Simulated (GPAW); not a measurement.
A run of GPAW 26.7.0 is set up as follows.

The input run.py:

```python
from ase import Atoms
from ase.filters import FrechetCellFilter
from ase.io import write
from ase.optimize import BFGS
from gpaw import GPAW, PW, setup_paths

setup_paths.insert(0, '.')

atoms = Atoms(['Pt'],
              cell=[[0.0, 1.9609, 1.9609],
                    [1.9609, 0.0, 1.9609],
                    [1.9609, 1.9609, 0.0]],
              scaled_positions=[[0.0, 0.0, 0.0]],
              pbc=True)

calc = GPAW(mode=PW(600),
            xc='PBEsol',
            kpts={'size': (12, 12, 12), 'gamma': True},
            occupations={'name': 'fermi-dirac', 'width': 0.05},
            nbands=17,
            convergence={'density': 1e-05, 'forces': 0.0001},
            maxiter=150,
            txt='gpaw.txt')
atoms.calc = calc
opt = BFGS(FrechetCellFilter(atoms), trajectory='relax.traj', logfile='-')
done = opt.run(fmax=0.02, steps=60)
calc.write('gs.gpw')
write('result.traj', atoms)
print('Converged:', done)
print('Cell:', atoms.cell.cellpar().round(4))
print('Volume:', round(atoms.get_volume(), 4))
print(atoms.get_scaled_positions().round(5))
```

Potentials or basis: PAW data sets generated in the run's folder for this functional, pw.

The run is started by

```sh
$ gpaw-setup -f PBEsol Pt
$ OMP_NUM_THREADS=1 python run.py
```

(1) Estimate the band gap on the k mesh.

(2) Estimate the space group after relaxing (to 0.05 Å).

(3) What does it give for the relaxed volume?

(4) Estimate the relaxed cell.

Results:

(1) none (metal or under the smearing width).

(2) Fm-3m (No. 225).

(3) 15.02 Å³/atom.

(4) a = 2.770 Å, b = 2.770 Å, c = 2.770 Å, α = 60.00°, β = 60.00°, γ = 60.00°.

Caveat: the real-space grid changes only in steps as the cell moves.

The PBEsol cell relaxation behind this needed 24 s (wall time) on one thread of Arm Neoverse V1. The host was shared, so the time is rough.
